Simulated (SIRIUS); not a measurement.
**HfS2: equation of state with PBEsol**

HfS2:

```xyz
3
Lattice="3.6397 0.0000 0.0000 -1.8198 3.1520 0.0000 0.0000 0.0000 6.0556" Properties=species:S:1:pos:R:3 pbc="T T T"
Hf    0.0000    0.0000    0.0000
S     0.0000    2.1014    1.4294
S     1.8198    1.0507    4.6262
```

The cell is a database's computed one.

| Property | Result |
| --- | --- |
| Program | SIRIUS 7.10.0 |
| Task | equation of state |
| Functional | PBEsol |
| Potentials or basis | PseudoDojo 0.4.1 PBEsol standard (scalar relativistic) |
| Cutoff | 807 eV |
| Density cutoff | 3227 eV |
| k mesh | 8 × 8 × 5 |
| Occupations | fermi-dirac, width 0.05 eV |
| Spin | no spin polarisation |
| Libxc names | ["XC_GGA_X_PBE_SOL", "XC_GGA_C_PBE_SOL"] |
| Radial cutoff for the potentials' integrals | 6.5 bohr |

```json
{
  "Equilibrium volume": "22.76 Å³/atom",
  "Bulk modulus at fixed shape and positions": "98 GPa",
  "Pressure derivative of the bulk modulus": "4.1"
}
```

Energy against volume, from the lowest point:
| volume (Å³/atom) | energy (meV/atom) |
| --- | --- |
| 21.768 | 14.22 |
| 22.231 | 3.87 |
| 22.694 | 0.00 |
| 23.157 | 1.98 |
| 23.620 | 9.23 |
| 24.084 | 21.24 |
| 24.547 | 37.54 |

All runs of the series together: 8 min on 1 thread of Arm Neoverse V2, with other jobs on the host.

Caveat: the cell was scaled at fixed shape and fractional positions, which overstates the stiffness of a crystal with free parameters, most of all of layers and chains; this functional lacks dispersion, which binds the layers, so the pressure and a relaxed spacing across them are unreliable. Spin-orbit coupling is left out, which matters for the levels of Hf.
